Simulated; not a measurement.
The system is TiW.

```
W Ti
1.0
     1.59373   -2.25463    0.00000
     1.59373    2.25463    0.00000
     0.00000    0.00000    4.46812
W Ti
1 1
Direct
  0.50000 0.50000 0.50000
  0.00000 0.00000 0.00000
```

The cell comes from a database or a generator and needn't be the stable form of this composition.

| Quantity | Value |
| --- | --- |
| Program | unnamed code |
| Task | relaxation of cell and atoms |
| Functional | PBEsol |
| Potentials or basis | all-electron LAPW, scalar-relativistic |
| Basis error allowed | 0.001 eV/atom |
| k mesh | 10 × 10 × 6 |
| Occupations | fermi-dirac, width 0.05 eV |
| Spin | no spin polarisation |

At the start: volume 16.06 Å³/atom.

Q: How do energy, volume and symmetry change on relaxing?

A: Over 6 steps the energy falls by 7.2 meV/atom and the volume is 15.63 Å³/atom (-2.6 %); space group Cmmm (No. 65, to 0.05 Å).

Step by step:
```tsv
step	energy change (eV)	largest force (eV/Å)	volume (Å³)
1	0.0000	0.0000	32.11
2	-0.0142	0.0000	31.32
3	-0.0143	0.0000	31.26
4	-0.0144	0.0000	31.26
5	-0.0144	0.0000	31.26
6	-0.0144	0.0000	31.26
```

Final structure:
```
CELL_PARAMETERS angstrom
1.57780 -2.24594 0.00000
1.57780 2.24594 0.00000
0.00000 0.00000 4.41118
ATOMIC_POSITIONS crystal
W 0.50000 0.50000 0.50000
Ti 0.00000 0.00000 0.00000
```

The PBEsol cell relaxation behind this (2 atoms in its input) took 7.7 min of wall time on one thread of Intel Xeon at 2.5 GHz (Skylake/Cascade Lake), with a peak memory of 0.67 GiB. The command was `dft run input.yaml --threads 1 --pin off --max-ram 3072MiB --backend cpu --events-out ev --progress --plain --runs-dir out`. The host was shared with other jobs. The program was a development build.
